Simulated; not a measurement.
# Te2Ru: band gap under strain

Aim: follow the gap of Te2Ru in the database structure through these states: +5.9 % biaxial strain in x and y, free along z. The table at the end shows which levels were run.

Code: an electronic-structure code. PAW datasets, plane waves. Calculated at 0 K for a non-magnetic cell.

**1. The system as given**

The unstrained cell was relaxed with r2SCAN; in each strained cell the atoms were relaxed again with r2SCAN. Names of k-points are those of the unstrained zone, where strain can split equivalent points. First state: +5.9 % biaxial strain in x and y, free along z.

The symmetry is Pnnm (No. 58, orthorhombic); conventional cell a = 5.649 Å, b = 6.823 Å, c = 3.903 Å, 25.07 Å³ an atom. Near Te stand 3 Ru at 2.69–2.79 Å and 1 Te at 3.03 Å; near Ru stand 6 Te at 2.69–2.79 Å.

Coordinates:

```cif
data_structure
_symmetry_space_group_name_H-M 'P 1'
_symmetry_Int_Tables_number 1
_cell_length_a 5.6492
_cell_length_b 6.8231
_cell_length_c 3.9027
_cell_angle_alpha 90.000
_cell_angle_beta 90.000
_cell_angle_gamma 90.000
_cell_volume 150.43
loop_
_atom_site_label
_atom_site_type_symbol
_atom_site_fract_x
_atom_site_fract_y
_atom_site_fract_z
_atom_site_occupancy
Te1 Te 0.21520 0.36729 0.00000 1
Te2 Te 0.78480 0.63271 0.00000 1
Te3 Te 0.71520 0.13271 0.50000 1
Te4 Te 0.28480 0.86729 0.50000 1
Ru1 Ru 0.00000 0.00000 0.00000 1
Ru2 Ru 0.50000 0.50000 0.50000 1
```

From earlier runs on the unstrained cell: PBE 0.27 eV, r2SCAN 0.52 eV, HSE06 1.07 eV; a = 5.332 Å, b = 6.441 Å, c = 4.040 Å.

**2. +5.9 % biaxial strain in x and y, free along z: PBE**

Input file input.yaml:

```yaml
crystal:
  lattice:
    - [5.649167587, 0.0, 0.0]
    - [0.0, 6.8231083285, 0.0]
    - [0.0, 0.0, 3.9027185327]
  atoms:
    - { symbol: Te, position: [0.2152002209, 0.3672867347, 0.0] }
    - { symbol: Te, position: [0.7847997791, 0.6327132653, 0.0] }
    - { symbol: Te, position: [0.7152002209, 0.1327132653, 0.5] }
    - { symbol: Te, position: [0.2847997791, 0.8672867347, 0.5] }
    - { symbol: Ru, position: [0.0, 0.0, 0.0] }
    - { symbol: Ru, position: [0.5, 0.5, 0.5] }
kpoints:
  mp_grid: { grid: [6, 4, 6] }
  band_path:
    path:
      - [0.0, 0.0, 0.0]
      - [0.5, 0.0, 0.0]
      - [0.5, 0.5, 0.0]
      - [0.0, 0.5, 0.0]
      - [0.0, 0.0, 0.5]
      - [0.5, 0.0, 0.5]
      - [0.5, 0.5, 0.5]
      - [0.0, 0.5, 0.5]
      - [0.0, 0.3, 0.0]
      - [0.359375, 0.0, 0.0]
    npoints: 1
hamiltonian:
  xc: pbe
scf:
  occupations: { method: fermi_dirac, width: 0.02 }
  n_extra_bands: 5
output:
  forces: true
  stress: true
  eigenvalues: true
```

On the command line:

```sh
$ dft run input.yaml --threads 4 --pin off --max-ram 4608MiB --backend cpu --events-out ev --progress --plain --runs-dir out
```

Output:

```text
Warning: RAYON_NUM_THREADS=4 ignored (pool sized by the plan → 4); use --threads N
scf.n_extra_bands = 5 over 48 filled bands (N_el = 96.0): the run solves 53 bands
Engine: dft, aarch64-unknown-linux-gnu
Pseudopotentials: kind: paw
Pseudopotential: Te, paw, valence charge 16, recommended cutoff 420 eV (normal), Te.paw
Pseudopotential: Ru, paw, valence charge 16, recommended cutoff 420 eV (normal), Ru.paw
Functional definition: PBE
  parameter kappa = 0.804
  parameter beta = 0.06672455060314922
  exchange = pbe_x(kappa = kappa, mu = beta*pi^2/3)
  correlation = pbe_c(beta = beta)
Crystal: 6 atoms, lattice volume = 150.430 Å³
Basis set: ecut = 420 eV, 2969 PW (Γ), exchange–correlation on 80×96×54 points (8 copies of the dense FFT grid, shifted against one another)
Bands: 53, of which v1, the nominal top of the filled ones, is band 48 counted from 1 (47 counted from 0)
Symmetry: 8 space group operations
Space group: Pnnm (ITA 58), of the structure as read, at distance tolerance 5.3e-5 Å
k-points: 48 of 144
Non-local potential: Te, projectors of the file, l = 0: 2, l = 1: 2, l = 2: 2, l = 3: 2
Non-local potential: Ru, projectors of the file, l = 0: 3, l = 1: 2, l = 2: 2, l = 3: 1
PAW form: soft (Blöchl's): semilocal exchange-correlation on the pseudo side does not see the compensation charge
PAW one-centre angular grid: Te, 590 points (default); XC on 64 Gauss nodes
PAW one-centre angular grid: Ru, 590 points (default); XC on 64 Gauss nodes
Initial density: superposition of atomic densities (neutral atoms: chi_scale 0, normalization atom), corrected by the library's trained network
Initial wavefunctions: pseudopotential atomic-orbital guess
Functional: x = pbe(κ = 0.804, μ = 0.2195149727645171), c = pbe(β = 0.06672455060314922)
SCF iter   1: F=—  HF=-39678.579748 eV  |F-HF|=—  |Δ(HF+E_count)|=         —  Δρ=5.39e-3  dr2=1.54e-2  ethr=1.77e-3  ⟨swp⟩=6.8  Hψ=9642  notcnv=0
preconditioner: auto → Resta (q_TF=auto, 2.532 Å⁻¹)  ε∞=11.4  [insulator: Δε(μ)=0.144 eV  Ē_g=5.929 eV  σ=0.020 eV  W_gap=0.94  n_scr=42 (ndim 8)  ℏωp=19.1 eV  f_vac=0.009  D(μ)=0.13/eV (n_scr^D=0)  ε∞_Penn≈11.4]
SCF iter   2: F=—  HF=-39678.579323 eV  |F-HF|=—  |Δ(HF+E_count)|=   4.25e-4  Δρ=2.79e-3  dr2=4.81e-3  ethr=1.60e-5  ⟨swp⟩=2.0  Hψ=4245  notcnv=0  defer=25
SCF iter   3: F=—  HF=-39678.579459 eV  |F-HF|=—  |Δ(HF+E_count)|=   1.37e-4  Δρ=2.84e-4  dr2=1.45e-4  ethr=5.01e-6  ⟨swp⟩=2.0  Hψ=3523  notcnv=0  defer=25
SCF iter   4: F=—  HF=-39678.579493 eV  |F-HF|=—  |Δ(HF+E_count)|=   3.35e-5  Δρ=8.80e-5  dr2=1.23e-5  ethr=1.52e-7  ⟨swp⟩=2.0  Hψ=4237  notcnv=0  defer=25
SCF iter   5: F=—  HF=-39678.579592 eV  |F-HF|=—  |Δ(HF+E_count)|=   9.92e-5  Δρ=2.54e-5  dr2=1.52e-6  ethr=1.28e-8  ⟨swp⟩=2.2  Hψ=4358  notcnv=0  defer=25
SCF iter   6: F=—  HF=-39678.579592 eV  |F-HF|=—  |Δ(HF+E_count)|=   4.65e-7  Δρ=8.08e-6  dr2=1.49e-7  ethr=1.58e-9  ⟨swp⟩=2.3  Hψ=3930  notcnv=0  defer=25
SCF iter   7: F=-39678.579593 eV  HF=-39678.579593 eV  |F-HF|=6.42e-9  |Δ(HF+E_count)|=   8.79e-8  Δρ=2.63e-6  dr2=1.42e-8  ethr=1.04e-10  ⟨swp⟩=6.8  Hψ=9245  notcnv=0
SCF 1 converged in 7 iterations: F = -39678.579593 eV  dr2 = 1.42e-8
NSCF: frozen V_eff on 10 k-points
SCF converged after 7 iterations
Free energy (F): -39678.579593 eV
Harris-Foulkes:  -39678.579593 eV  (|F-HF|=6.42e-9)
Internal energy: -39678.579309 eV  (E = F + TS)
E sigma→0 (E₀):  -39678.579451 eV
Entropy (-TS):   -0.000284 eV (-0.047 meV/atom)
Fermi energy:    12.543525 eV
--- Per-component energies (eV) ---
  E_band       = -1276.933235
  E_kinetic    = 1749.624374
  E_local      = -8267.286404  (includes V_loc(G=0)·N_el)
  E_nonlocal   = -549.721938
  E_hartree    = 4326.369533
  E_xc         = -875.509105
  E_vxc        = -891.621724  (∫ρ·V_xc dr)
  E_paw        = -25575.839189  (= ΣΔE_a)
  E_vpaw       = -1970.662500  (= ΣTr[D̂ρ^β])
  E_aug_tail   = -0.001061  (compensation charges beyond the density's cutoff)
  E_ewald      = -10486.215519
  E_smearing   = -0.000284  (= −TS)
  E_closure    = -0.000000  (closes the sum)
  Σ components = -39678.579593   (vs F -39678.579593, Δ=0.00e0)
--- Forces (eV/Å), atoms counted from 1 ---
  atom   1  Te     0.03491078    -0.07665788    -0.00000000
  atom   2  Te    -0.03491078     0.07665788     0.00000000
  atom   3  Te     0.03491078     0.07665788     0.00000000
  atom   4  Te    -0.03491078    -0.07665788    -0.00000000
  atom   5  Ru     0.00000000     0.00000000    -0.00000000
  atom   6  Ru     0.00000000     0.00000000     0.00000000
  max |Σ_I F_I| component: 1.39e-17 eV/Å
--- Stress (GPa, compression-positive) ---
       -7.017923       0.000000       0.000000
        0.000000     -10.653103      -0.000000
        0.000000      -0.000000       0.810459
  P = ⅓ Tr σ = -5.6202 GPa (-56.202 kbar)
--- Band table (eV; the first three rows and the last of 48) ---
  k-point 0: bands = ["-59.8009", "-59.8008", "-29.8940", "-29.8935", "-29.8686", "-29.8671", "-29.7469", "-29.7454", "-24.9955", "-24.9928", "-24.9520", "-24.9476", "-24.9384", "-24.9382", "-24.9356", "-24.9351", "-24.9262", "-24.9208", "-24.9114", "-24.9096", "-24.8409", "-24.8390", "-24.8377", "-24.8352", "-24.8312", "-24.8300", "-24.8284", "-24.8281", "-0.8744", "0.6758", "1.4390", "1.8581", "6.4397", "7.3222", "7.9620", "8.5930", "8.9744", "9.0927", "9.2343", "9.7644", "10.1981", "10.6193", "10.8940", "11.0558", "11.1806", "11.2410", "11.5778", "12.1712", "13.1159", "13.2986", "14.2116", "15.3724", "15.6630"]
  k-point 1: bands = ["-59.8008", "-59.8007", "-29.8942", "-29.8938", "-29.8683", "-29.8671", "-29.7486", "-29.7473", "-24.9946", "-24.9924", "-24.9521", "-24.9482", "-24.9382", "-24.9379", "-24.9360", "-24.9350", "-24.9264", "-24.9219", "-24.9110", "-24.9094", "-24.8391", "-24.8377", "-24.8363", "-24.8342", "-24.8334", "-24.8323", "-24.8275", "-24.8271", "-0.6736", "0.7458", "1.5062", "1.8685", "6.7202", "7.4662", "8.1194", "8.1373", "8.8217", "8.8659", "9.2772", "9.7501", "9.8736", "10.0749", "10.7006", "10.9797", "10.9964", "11.0264", "11.8715", "12.1859", "13.2526", "13.4094", "13.9292", "14.7690", "14.8903"]
  k-point 2: bands = ["-59.8006", "-59.8006", "-29.8947", "-29.8944", "-29.8677", "-29.8670", "-29.7520", "-29.7512", "-24.9927", "-24.9915", "-24.9520", "-24.9497", "-24.9381", "-24.9368", "-24.9367", "-24.9348", "-24.9266", "-24.9243", "-24.9101", "-24.9093", "-24.8377", "-24.8372", "-24.8353", "-24.8349", "-24.8334", "-24.8322", "-24.8257", "-24.8253", "-0.1406", "0.7912", "1.6622", "1.8701", "7.3159", "7.4959", "7.8800", "8.2017", "8.2565", "8.6735", "8.7755", "9.2372", "9.3162", "10.3713", "10.4404", "10.7053", "10.8766", "11.1610", "11.8291", "12.0014", "13.1164", "13.3839", "13.5552", "14.1082", "14.2785"]
  k-point 47: bands = ["-59.8006", "-59.8006", "-29.8948", "-29.8948", "-29.8672", "-29.8672", "-29.7534", "-29.7534", "-24.9924", "-24.9924", "-24.9511", "-24.9511", "-24.9372", "-24.9372", "-24.9350", "-24.9350", "-24.9246", "-24.9246", "-24.9112", "-24.9112", "-24.8411", "-24.8411", "-24.8321", "-24.8321", "-24.8295", "-24.8295", "-24.8266", "-24.8266", "0.6798", "0.6798", "1.5965", "1.5965", "7.0553", "7.0553", "7.0581", "7.0581", "8.8938", "8.8938", "9.2168", "9.2168", "10.2046", "10.2046", "10.6080", "10.6080", "11.6037", "11.6037", "11.6519", "11.6519", "13.0181", "13.0181", "13.9142", "13.9142", "14.7981"]
```

Run time: 8.3 s. Hardware: 4 threads of Arm Neoverse V1, shared host; peak memory 0.65 GiB.

At the PBE level the bands overlap by 0.19 eV: a metal or semimetal.

Levels at the named points, in eV from the top of band v (v: the last filled band by count, c: the next):

| point | v−1 | v | c | c+1 |
| --- | --- | --- | --- | --- |
| Γ | -1.09 | -0.50 | 0.45 | 0.63 |
| X | -0.28 | -0.28 | 0.92 | 0.92 |
| S | -0.84 | -0.84 | 0.25 | 0.25 |
| Y | -0.70 | -0.70 | 0.26 | 0.26 |
| Z | -1.02 | -1.02 | 0.79 | 0.79 |
| U | -1.00 | -1.00 | 0.59 | 0.59 |

**3. +5.9 % biaxial strain in x and y, free along z: r2SCAN**

input.yaml: that of step 2 with these lines changed.

```diff
@@ -28,3 +28,3 @@
 hamiltonian:
-  xc: pbe
+  xc: r2scan
 scf:
@@ -36 +36,5 @@
   eigenvalues: true
+  write_density: true
+  write_potential: true
+  elf: true
+  volumetric_format: npy
```

On the command line:

```sh
$ dft run input.yaml --threads 4 --pin off --max-ram 4608MiB --backend cpu --events-out ev --progress --plain --runs-dir out
```

Output (excerpt; [...] marks lines left out):

```text
Warning: RAYON_NUM_THREADS=4 ignored (pool sized by the plan → 4); use --threads N
scf.n_extra_bands = 5 over 48 filled bands (N_el = 96.0): the run solves 53 bands
[...]
[... 1 set-up line as earlier in the session ...]
Pseudopotential: Te, paw, valence charge 16, recommended cutoff 500 eV (meta_gga), Te.paw
Pseudopotential: Ru, paw, valence charge 16, recommended cutoff 500 eV (meta_gga), Ru.paw
Functional definition: r2SCAN
[...]
Crystal: 6 atoms, lattice volume = 150.430 Å³
Basis set: ecut = 500 eV, 3823 PW (Γ), exchange–correlation on 180×200×120 points (64 copies of the dense FFT grid, shifted against one another)
Bands: 53, of which v1, the nominal top of the filled ones, is band 48 counted from 1 (47 counted from 0)
[... 2 set-up lines as earlier in the session ...]
k-points: 48 of 144
[...]
SCF iter   8: F=-39762.479277 eV  HF=-39762.479277 eV  |F-HF|=5.11e-9  |Δ(HF+E_count)|=   1.27e-7  Δρ=5.39e-6  dr2=6.95e-8  dr2_τ=2.73e-9  ethr=1.04e-10  ⟨swp⟩=13.3  Hψ=18701  notcnv=0
[...]
NSCF: frozen V_eff on 10 k-points
SCF converged after 8 iterations
Free energy (F): -39762.479277 eV
[...]
E sigma→0 (E₀):  -39762.478912 eV
Entropy (-TS):   -0.000729 eV (-0.121 meV/atom)
Fermi energy:    12.493600 eV
[...]
--- Forces (eV/Å), atoms counted from 1 ---
  atom   1  Te     0.00127124    -0.00323463     0.00000000
  atom   2  Te    -0.00127124     0.00323463    -0.00000000
  atom   3  Te     0.00127124     0.00323463     0.00000000
  atom   4  Te    -0.00127124    -0.00323463    -0.00000000
  atom   5  Ru     0.00000000    -0.00000000     0.00000000
  atom   6  Ru     0.00000000    -0.00000000     0.00000000
[...]
--- Stress (GPa, compression-positive) ---
       -8.801989       0.000000       0.000000
        0.000000     -12.400462      -0.000000
        0.000000      -0.000000      -0.050649
  P = ⅓ Tr σ = -7.0844 GPa (-70.844 kbar)
--- Band table (eV; the first three rows and the last of 48) ---
[...]
```

Run time: 21 s. Hardware: 4 threads of Arm Neoverse V1, shared host; peak memory 0.99 GiB.

With r2SCAN the filled and empty bands touch: the gap is zero within 0.02 eV.

Stress along x, y, z: -8.80, -12.40, -0.05 GPa (compression positive).

**4. +5.9 % biaxial strain in x and y, free along z: HSE06**

input.yaml: that of step 3 with these lines changed.

```diff
@@ -13,3 +13,3 @@
 kpoints:
-  mp_grid: { grid: [6, 4, 6] }
+  mp_grid: { grid: [4, 2, 4] }
   band_path:
@@ -28,3 +28,3 @@
 hamiltonian:
-  xc: r2scan
+  xc: hse06
 scf:
@@ -36,5 +36 @@
   eigenvalues: true
-  write_density: true
-  write_potential: true
-  elf: true
-  volumetric_format: npy
```

On the command line:

```sh
$ dft run input.yaml --threads 4 --pin off --max-ram 4608MiB --backend cpu --events-out ev --progress --plain --runs-dir out
```

Output (excerpt; [...] marks lines left out):

```text
Warning: output.stress: scf.convergence.dr2_threshold = 1e-7 eV (the SCF's general default) is looser than the 6e-10 eV advised for a printed stress (1e-10 eV for each atom of the cell: 6). What an SCF threshold leaves in a stress goes as its square root, and in the free energy as the [...]
Warning: output.stress: scf.exx.energy_threshold = 1e-6 eV is looser than the 6e-8 eV advised for a stress under a hybrid functional (1e-8 eV for each atom of the cell: 6). Every SCF of the exchange loop can meet its threshold on dr2 while the loop round them stops early: no threshold on [...]
Warning: RAYON_NUM_THREADS=4 ignored (pool sized by the plan → 4); use --threads N
scf.n_extra_bands = 5 over 48 filled bands (N_el = 96.0): the run solves 53 bands
[...]
[... 3 set-up lines as earlier in the session ...]
Functional definition: HSE06
[...]
Crystal: 6 atoms, lattice volume = 150.430 Å³
Basis set: ecut = 420 eV, 2969 PW (Γ), exchange–correlation on 80×96×54 points (8 copies of the dense FFT grid, shifted against one another)
[...]
hybrid outer 3: dexx = +7.291e-8 eV, tail = 1.40e-9 eV, Δε = 2.49e-4 eV (about 3.11e-5 eV left of the loop's levels), ΔF = 1.33e-4 eV/Å (tail 6.55e-5)
NSCF: frozen V_eff on 10 k-points
hybrid SCF converged: 3 outer / 17 inner (+9 warm-up), last move |dexx| = 7.29e-8 eV, tail = 1.40e-9 eV
Stability not checked: this state was not tested for a lower state beside it, because the functional holds exact exchange (a hybrid, or Hartree-Fock), whose exchange loop this test does not read (fock_operator; see scf.lower_state_search)
Free energy (F): -39700.387817 eV
Frozen-core exchange: fock
[...]
E sigma→0 (E₀):  -39700.387817 eV
Entropy (-TS):   -0.000000 eV (-0.000 meV/atom)
Fermi energy:    12.430955 eV
[...]
--- Forces (eV/Å), atoms counted from 1 ---
  atom   1  Te    -0.18228216     0.16815000     0.00000000
  atom   2  Te     0.18228216    -0.16815000    -0.00000000
  atom   3  Te    -0.18228216    -0.16815000    -0.00000000
  atom   4  Te     0.18228216     0.16815000     0.00000000
  atom   5  Ru    -0.00000000     0.00000000     0.00000000
  atom   6  Ru     0.00000000     0.00000000     0.00000000
[...]
--- Stress (GPa, compression-positive) ---
      -11.960109       0.000000       0.000000
        0.000000     -15.028693      -0.000000
        0.000000      -0.000000      -1.081259
  P = ⅓ Tr σ = -9.3567 GPa (-93.567 kbar)
--- Band table (eV; the first three rows and the last of 18) ---
[...]
```

It took 2.5 min on 4 threads of Arm Neoverse V1, shared host; peak memory 2.8 GiB.

Gap with HSE06: 0.49 eV, valence top at (0.36, 0.00, 0.00), conduction bottom at T. Least direct gap: 1.25 eV.

**5. Gaps side by side**

Least gap in eV (negative: overlap), with the change from the unstrained cell in brackets:

| state | volume change (%) | PBE | r2SCAN | HSE06 |
| --- | --- | --- | --- | --- |
| +5.9 % biaxial strain in x and y, free along z | +8.4 | -0.19 (-0.46) | 0.01 (-0.51) | 0.49 (-0.58) |

The HSE06 gap moves by -0.579 eV under +5.9 % biaxial strain in x and y, free along z. PBE and HSE06 differ by 0.80 eV on the unstrained gap, and by at most 0.12 eV on its change: PBE follows the response to strain far better than the gap itself. Under +5.9 % biaxial strain in x and y, free along z PBE gives no gap, or under 0.02 eV, while HSE06 has one. Spin-orbit coupling is left out of the table, though the cell holds Te (Z = 52); in an element this heavy it can shift bands and gaps by tenths of an eV.
